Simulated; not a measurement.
**BN: levels along high-symmetry lines**

```xyz
4
Lattice="2.5360 0.0000 0.0000 -1.2680 2.1962 0.0000 0.0000 0.0000 4.1990" Properties=species:S:1:pos:R:3 pbc="T T T"
B     1.2680    0.7321    0.0000
B     0.0000    1.4642    2.0995
N     1.2680    0.7321    1.5746
N     0.0000    1.4642    3.6741
```

Atom numbers follow the list: B1, B2, N3, N4.

The geometry is COD entry 9011660, unchecked; take it as a test cell. Its inner coordinates are ideal values, not refined ones.

Level of theory: DFT, PBE, all-electron LAPW, scalar-relativistic.

Sampling and basis: a Γ-centred 11×11×6 k mesh, Fermi–Dirac smearing of 0.02 eV, basis error target 1 meV/atom, no spin polarisation.

Points in fractions of the reciprocal vectors of this cell: Γ (0, 0, 0), M (0.5, 0, 0), K (0.333, 0.333, 0), A (0, 0, 0.5), L (0.5, 0, 0.5), H (0.333, 0.333, 0.5). The path joins them by straight lines in the order Γ–M–K–Γ–A–L–H–A–L; legs that retrace an earlier one aren't tabulated. Energies are in eV from the top of the valence band.

(1) Metal or insulator at this level of theory?

(2) Tabulate bands 8 to 14, counted from the lowest band of the run, along the path.

Results:

(1) An insulator or semiconductor: gap 5.21 eV, indirect from Γ to K (0.333, 0.333, 0).

(2) 
```json
{"k (1/Å)": "0.00", "point": "Γ", "band 8": "-2.13", "band 9": "-2.13", "band 10": "-0.25", "band 11": "0.00", "band 12": "0.00", "band 13": "8.45", "band 14": "8.45"}
{"k (1/Å)": "0.36", "point": "", "band 8": "-3.59", "band 9": "-2.73", "band 10": "-1.21", "band 11": "-0.59", "band 12": "-0.35", "band 13": "8.01", "band 14": "9.08"}
{"k (1/Å)": "0.72", "point": "", "band 8": "-6.50", "band 9": "-3.84", "band 10": "-3.78", "band 11": "-1.61", "band 12": "-1.16", "band 13": "7.38", "band 14": "9.43"}
{"k (1/Å)": "1.07", "point": "", "band 8": "-8.20", "band 9": "-6.36", "band 10": "-4.71", "band 11": "-3.22", "band 12": "-1.87", "band 13": "6.93", "band 14": "8.56"}
{"k (1/Å)": "1.43", "point": "M", "band 8": "-7.87", "band 9": "-6.95", "band 10": "-5.03", "band 11": "-4.44", "band 12": "-2.14", "band 13": "6.78", "band 14": "8.02"}
{"k (1/Å)": "1.64", "point": "", "band 8": "-7.78", "band 9": "-6.86", "band 10": "-5.50", "band 11": "-4.47", "band 12": "-2.58", "band 13": "7.51", "band 14": "7.54"}
{"k (1/Å)": "1.84", "point": "", "band 8": "-7.53", "band 9": "-6.58", "band 10": "-6.52", "band 11": "-4.62", "band 12": "-3.64", "band 13": "6.42", "band 14": "9.46"}
{"k (1/Å)": "2.05", "point": "", "band 8": "-7.31", "band 9": "-7.21", "band 10": "-6.10", "band 11": "-5.08", "band 12": "-4.71", "band 13": "5.53", "band 14": "11.90"}
{"k (1/Å)": "2.26", "point": "K", "band 8": "-7.25", "band 9": "-7.25", "band 10": "-5.51", "band 11": "-5.45", "band 12": "-5.45", "band 13": "5.21", "band 14": "13.56"}
{"k (1/Å)": "2.67", "point": "", "band 8": "-8.05", "band 9": "-7.35", "band 10": "-5.75", "band 11": "-4.19", "band 12": "-3.76", "band 13": "6.32", "band 14": "11.20"}
{"k (1/Å)": "3.08", "point": "", "band 8": "-6.65", "band 9": "-5.72", "band 10": "-3.66", "band 11": "-2.21", "band 12": "-1.96", "band 13": "8.45", "band 14": "9.04"}
{"k (1/Å)": "3.50", "point": "", "band 8": "-3.87", "band 9": "-3.10", "band 10": "-1.41", "band 11": "-0.69", "band 12": "-0.57", "band 13": "8.20", "band 14": "8.91"}
{"k (1/Å)": "3.91", "point": "Γ", "band 8": "-2.13", "band 9": "-2.13", "band 10": "-0.25", "band 11": "0.00", "band 12": "0.00", "band 13": "8.45", "band 14": "8.45"}
{"k (1/Å)": "4.10", "point": "", "band 8": "-2.07", "band 9": "-2.07", "band 10": "-0.78", "band 11": "-0.10", "band 12": "-0.10", "band 13": "8.56", "band 14": "8.56"}
{"k (1/Å)": "4.28", "point": "", "band 8": "-2.12", "band 9": "-1.87", "band 10": "-1.87", "band 11": "-0.38", "band 12": "-0.38", "band 13": "8.89", "band 14": "8.89"}
{"k (1/Å)": "4.47", "point": "", "band 8": "-3.87", "band 9": "-1.57", "band 10": "-1.57", "band 11": "-0.76", "band 12": "-0.76", "band 13": "9.39", "band 14": "9.39"}
{"k (1/Å)": "4.66", "point": "A", "band 8": "-5.75", "band 9": "-1.18", "band 10": "-1.18", "band 11": "-1.18", "band 12": "-1.18", "band 13": "9.62", "band 14": "9.62"}
{"k (1/Å)": "5.01", "point": "", "band 8": "-5.65", "band 9": "-2.46", "band 10": "-2.46", "band 11": "-1.69", "band 12": "-1.69", "band 13": "9.21", "band 14": "9.21"}
{"k (1/Å)": "5.37", "point": "", "band 8": "-6.32", "band 9": "-4.12", "band 10": "-4.12", "band 11": "-2.69", "band 12": "-2.69", "band 13": "7.98", "band 14": "7.98"}
{"k (1/Å)": "5.73", "point": "", "band 8": "-8.76", "band 9": "-3.85", "band 10": "-3.85", "band 11": "-3.51", "band 12": "-3.51", "band 13": "7.02", "band 14": "7.02"}
{"k (1/Å)": "6.09", "point": "L", "band 8": "-10.10", "band 9": "-3.80", "band 10": "-3.80", "band 11": "-3.59", "band 12": "-3.59", "band 13": "6.65", "band 14": "6.65"}
{"k (1/Å)": "6.29", "point": "", "band 8": "-9.99", "band 9": "-4.52", "band 10": "-4.52", "band 11": "-3.36", "band 12": "-3.36", "band 13": "7.11", "band 14": "7.11"}
{"k (1/Å)": "6.50", "point": "", "band 8": "-9.69", "band 9": "-5.79", "band 10": "-5.79", "band 11": "-3.21", "band 12": "-3.21", "band 13": "8.05", "band 14": "8.05"}
{"k (1/Å)": "6.71", "point": "", "band 8": "-9.23", "band 9": "-7.12", "band 10": "-7.12", "band 11": "-3.10", "band 12": "-3.10", "band 13": "8.90", "band 14": "8.90"}
{"k (1/Å)": "6.91", "point": "H", "band 8": "-8.89", "band 9": "-7.82", "band 10": "-7.82", "band 11": "-3.05", "band 12": "-3.05", "band 13": "9.39", "band 14": "9.39"}
{"k (1/Å)": "7.33", "point": "", "band 8": "-8.63", "band 9": "-6.30", "band 10": "-6.30", "band 11": "-3.30", "band 12": "-3.30", "band 13": "8.77", "band 14": "8.77"}
{"k (1/Å)": "7.74", "point": "", "band 8": "-6.65", "band 9": "-4.35", "band 10": "-4.35", "band 11": "-3.50", "band 12": "-3.50", "band 13": "8.93", "band 14": "8.93"}
{"k (1/Å)": "8.15", "point": "", "band 8": "-5.64", "band 9": "-2.74", "band 10": "-2.74", "band 11": "-1.92", "band 12": "-1.92", "band 13": "9.47", "band 14": "9.47"}
{"k (1/Å)": "8.56", "point": "A", "band 8": "-5.75", "band 9": "-1.18", "band 10": "-1.18", "band 11": "-1.18", "band 12": "-1.18", "band 13": "9.62", "band 14": "9.62"}
```

Timing: the run behind this (4 atoms in its input) took 31 s of wall time on one thread (processor not recorded). The program was a development build.
